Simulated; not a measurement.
# Na2Te: levels and charges under dearer methods

A database entry relaxed whole under r2SCAN at zero pressure (Fm-3m, No. 225):

```
Na Te
1.0
     0.00000    3.63983    3.63983
     3.63983    0.00000    3.63983
     3.63983    3.63983    0.00000
Na Te
2 1
Direct
  0.25000 0.25000 0.25000
  0.75000 0.75000 0.75000
  0.00000 0.00000 0.00000
```

Its volume is 32.15 Å³ an atom, -1.4 % against the entry's 32.60, which is old or was flagged in a check.

Single points on this cell with plane-wave PAW DFT (r2SCAN 500 eV, hybrids 420 eV; fermi-dirac occupations of width 0.020 eV; no moments): r2SCAN on a 8×8×8 Γ-centred mesh; r2SCAN with spin-orbit coupling on a 8×8×8 Γ-centred mesh; HSE06 on a 6×6×6 Γ-centred mesh; PBE0 on a 6×6×6 Γ-centred mesh.

How do gap, pressure and charges move from level to level?

The runs give:

| level | gap (eV), or kind | pressure (GPa) | Bader charge of Na (e) | Bader charge of Te (e) |
| --- | --- | --- | --- | --- |
| r2SCAN | 2.67 | 0.0 | +0.83 | -1.65 |
| r2SCAN with spin-orbit coupling | 2.44 | 0.0 | +0.83 | -1.65 |
| HSE06 | 2.88 | 0.1 | +0.82 | -1.64 |
| PBE0 | 3.51 | 0.1 | +0.82 | -1.64 |

Under r2SCAN the gap is 2.67 eV, over mesh and band path. HSE06 moves it by +0.21 eV and PBE0 by +0.84 eV; PBE0 keeps its exact exchange at long range, which widens the gap over HSE06's by 0.63 eV on their common mesh. Spin-orbit coupling moves the r2SCAN gap by -0.23 eV, which the hybrid values lack.

Caveats: the relaxation kept the start's symmetry; HSE06 is read on its mesh and at the zone's corners, PBE0 on its mesh alone; hybrid pressures are good to a few tenths of a GPa; pressure is positive in compression.

Timing: 5 timed runs behind this (inputs of 3 atoms) took 7.8 to 96 s of wall time each (median 39 s), on 2 threads of Intel Xeon Platinum 8488C (Sapphire Rapids). Launch command: `dft run input.yaml --threads 2 --pin off --max-ram 5632MiB --backend cpu --events-out ev --progress --plain --runs-dir out`. The hosts were shared, so the times are rough. The program was a development build.
